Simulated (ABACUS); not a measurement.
The system is Ni3Sn.

```xyz
4
Lattice="0.0000 2.9900 2.9900 2.9900 0.0000 2.9900 2.9900 2.9900 0.0000" Properties=species:S:1:pos:R:3 pbc="T T T"
Sn    0.0000    0.0000    0.0000
Ni    4.4850    4.4850    4.4850
Ni    1.4950    1.4950    1.4950
Ni    2.9900    2.9900    2.9900
```

```yaml
Program: ABACUS 3.10.1
Task: single point
Functional: PBE
Potentials_or_basis: PseudoDojo NC SR 0.4.1 PBE standard
Cutoff: 1333 eV
Density_cutoff: 5333 eV
Basis: plane waves
k_mesh: 8 × 8 × 8
Occupations: fermi-dirac, width 0.05 eV
Spin: collinear spin, ferromagnetic start
Starting_moments: "[0.0, 1.0, 1.0, 1.0] μB"
```

On this cell: pressure -2.7 GPa; largest force zero by symmetry; net moment 0.00 μB per cell; band gap on the k mesh none (metal or under the smearing width).

The same run follows on a disturbed copy (atoms moved at random, drawn with an rms of 0.05 Å):

```
Sn Ni
1.0
     0.00000    2.99000    2.99000
     2.99000    0.00000    2.99000
     2.99000    2.99000    0.00000
Sn Ni
1 3
Direct
  0.00596 0.00519 0.98211
  0.74210 0.75621 0.76454
  0.24653 0.25938 0.24550
  0.51038 0.50228 0.48966
```

Problem. What changes?

Solution. The energy (extrapolated to zero smearing) moves by +11.1 meV/atom; pressure -2.2 GPa; largest force 0.704 eV/Å; net moment 0.00 μB per cell; band gap on the k mesh none (metal or under the smearing width).

Forces on the atoms (eV/Å):
```
Sn   0.629  0.280 -0.148
Ni  -0.516 -0.209  0.152
Ni  -0.340 -0.051  0.141
Ni   0.227 -0.019 -0.145
```

Stress tensor (GPa, compression positive):
```
-2.44  0.09  0.09
 0.09 -2.08  0.31
 0.09  0.31 -2.10
```

Timing: of two timed runs behind this (PBE single point; inputs of 4 atoms), the shorter took 69 s of wall time and the longer 10 min, on 4 MPI ranks of Intel Xeon 6975P-C (Granite Rapids). Launch command: `OMP_NUM_THREADS=1 mpirun -np 4 abacus > log`. The hosts were shared with other jobs, which can slow a run.
